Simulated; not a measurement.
# TaRu: response to strain

TaRu is deformed so: equal xy, yz and zx engineering shear strains of +2 %. What stress and forces result, by LAPW, PAW and all-electron datasets made for the crystal?

Method: DFT LDA, scalar-relativistic.

## 1. The structure to begin with

It takes space group P4/mmm (No. 123, tetragonal). The conventional cell has a = 3.053 Å, b = 3.053 Å, c = 3.389 Å, α = 90.00°, β = 90.00°, γ = 90.00°. Around Ta (site symmetry 4/mmm) lie 8 Ru at 2.74 Å and 4 Ta at 3.05 Å. Around Ru (site symmetry 4/mmm) lie 8 Ta at 2.74 Å and 4 Ru at 3.05 Å.

As a file:

```
CELL_PARAMETERS angstrom
3.05300 0.00000 0.00000
0.00000 3.05300 0.00000
0.00000 0.00000 3.38900
ATOMIC_POSITIONS crystal
Ta 0.50000 0.50000 0.50000
Ru 0.00000 0.00000 0.00000
```

Atoms are numbered in the order of the input: Ta1, Ru2.

## 2. After the deformation

Space group P4/mmm before, C2/m after.

## 3. Full-potential LAPW

input.yaml

```yaml
crystal:
  lattice:
    - [3.053, 0.03053, 0.03053]
    - [0.03053, 3.053, 0.03053]
    - [0.03389, 0.03389, 3.389]
  atoms:
    - { symbol: Ta, position: [0.5, 0.5, 0.5] }
    - { symbol: Ru, position: [0.0, 0.0, 0.0] }
kpoints:
  mp_grid: { grid: [11, 11, 10] }
  band_path:
    path:
      - [0.0, 0.0, 0.0]
      - [0.4903402537, -0.4903402537, 0.0]
      - [-0.4903402537, -0.5096597463, 0.0]
      - [-0.5, -0.5, 0.0]
      - [0.0, 0.0, 0.0]
      - [-0.5, -0.5, -0.5]
      - [-0.4816382162, -0.5183617838, -0.5]
      - [0.4816382162, -0.4816382162, -0.5]
      - [0.0, 0.0, -0.5]
    npoints: 5
scf:
  occupations: { method: fermi_dirac, width: 0.05 }
hamiltonian:
  xc: lda
  pseudopotentials: { kind: all_electron, lapw: { basis_error: 0.0005 } }
output:
  forces: true
  stress: true
  eigenvalues: true
```

Started as:

```sh
$ dft run input.yaml --threads 1 --pin off --max-ram 3072MiB --backend cpu --events-out ev --progress --plain --runs-dir out
```

## 4. Frozen-core PAW

input.yaml

```yaml
crystal:
  lattice:
    - [3.053, 0.03053, 0.03053]
    - [0.03053, 3.053, 0.03053]
    - [0.03389, 0.03389, 3.389]
  atoms:
    - { symbol: Ta, position: [0.5, 0.5, 0.5] }
    - { symbol: Ru, position: [0.0, 0.0, 0.0] }
kpoints:
  mp_grid: { grid: [11, 11, 10] }
scf:
  occupations: { method: fermi_dirac, width: 0.05 }
hamiltonian:
  xc: lda
  pseudopotentials: { kind: paw }
output:
  forces: true
  stress: true
  eigenvalues: true
  efg: { contact_densities: true }
```

## 5. Datasets made for this crystal

input.yaml: that of step 4 with these lines changed.

```diff
@@ -14,3 +14,3 @@
   xc: lda
-  pseudopotentials: { kind: paw }
+  pseudopotentials: { kind: all_electron, datasets: crystal }
 output:
```

(Steps that only read results are left out.)

Q: Predict the outcome of this session. Wanted: pressure; largest shear or deviatoric stress.

**Answer**, as computed:

```
                                 quantity                                                 value
                                 pressure  LAPW -10.09, PAW -10.22, crystal datasets -10.09 GPa
largest shear or deviatoric stress (LAPW)                                              1.30 GPa
```

**Reading.** The largest part of the stress beyond the pressure is 1.30 GPa in size, in the xy component; the atoms are carried along and not relaxed. No run of the undeformed cell stands beside it, so the pressure holds what the given cell had before the change. PAW: stress within 0.15 GPa of LAPW. Crystal datasets: stress within 0.01 GPa of LAPW. Spin-orbit coupling is left out, though the cell holds Ta; in elements this heavy it can shift bands and gaps by tenths of an eV.

Run times: 3 timed runs behind this (inputs of 2 atoms) took 8.5 s to 2.5 min of wall time each, on one thread of Intel Xeon Platinum 8488C (Sapphire Rapids). The hosts were shared, and the program was a development build.
